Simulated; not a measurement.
17O NMR of the central transition in NaZnSO4F

Cell: a Materials Project structure (computed, not necessarily an observed phase), taken as it stands.

```cif
data_NaZnSO4F
_symmetry_space_group_name_H-M 'C2/c'
_symmetry_Int_Tables_number 15
_cell_length_a 6.8275
_cell_length_b 8.6854
_cell_length_c 7.2457
_cell_angle_alpha 90.000
_cell_angle_beta 113.772
_cell_angle_gamma 90.000
loop_
_atom_site_label
_atom_site_type_symbol
_atom_site_symmetry_multiplicity
_atom_site_Wyckoff_symbol
_atom_site_fract_x
_atom_site_fract_y
_atom_site_fract_z
Na Na 4 e 0.5000 0.1634 0.2500
Zn Zn 4 a 0.0000 0.0000 0.0000
S S 4 e 0.5000 0.8204 0.2500
O7 O 8 f 0.6007 0.7218 0.1422
O11 O 8 f 0.3355 0.9223 0.1010
F F 4 e 0.5000 0.4143 0.2500
```

One atom of each set is listed; the run and its k-mesh use a cell of 16 atoms with edges of 5.52, 5.52, 7.25 Å.

Computed with an electronic-structure code: DFT, r2SCAN, plane waves and PAW, scalar-relativistic, 500 eV cutoff, Γ-centred 5×5×4 k-points, Fermi–Dirac smearing 0.02 eV.

17O has I = 5/2 and Q = -25.58 mb (Pyykkö 2018); at 28.2 T its Larmor frequency is ν₀ = 162.8 MHz. Only the quadrupole interaction is simulated: positions count from each site's isotropic chemical shift, and J coupling is left out, as are shift anisotropy and dipolar coupling, which fast spinning averages.

Problem. What does the 17O spectrum (fast magic-angle spinning) show for each site?

Solution. 

| site | first shell | C_Q (MHz) | η | P_Q (MHz) | δ_QIS (ppm) | breadth (kHz) |
| --- | --- | --- | --- | --- | --- | --- |
| O7 | 1 S at 1.50 Å, 1 Zn at 2.16 Å, angle 129°; also 2 Na at 2.57–2.82 Å | -9.17 | 0.12 | 9.19 | -19.1 | 6.91 |
| O11 | 1 S at 1.49 Å, 1 Zn at 2.21 Å, 1 Na at 2.42 Å; also 1 Na at 3.25 Å | -9.27 | 0.09 | 9.29 | -19.5 | 6.99 |

δ_QIS = −(ν_Q²/30ν₀²)[I(I+1) − 3/4](1 + η²/3) × 10⁶ ppm with ν_Q = 3|C_Q|/[2I(2I−1)]; it falls as 1/B₀² in ppm, and the breadth as 1/B₀ in kHz.

At O7 V_zz points along the shorter of its two bonds, to S (within 4°). At O11 V_zz points along its shortest bond, to S (within 3°).

At this cell the r2SCAN pressure is -5 GPa, so with r2SCAN the cell would shrink if it were relaxed. The entry's cell may itself be off. The largest force is 0.4 eV/Å, so the atoms aren't at the calculated equilibrium and relaxing them would move these values.

The run behind this (16 atoms in its input) needed 52 s (wall time) on one thread of Intel Xeon Platinum 8488C (Sapphire Rapids). Command: `dft run input.yaml --threads 1 --pin off --max-ram 2560MiB --backend cpu --events-out ev --progress --plain --runs-dir out`. The host was shared with other jobs. The program was a development build.
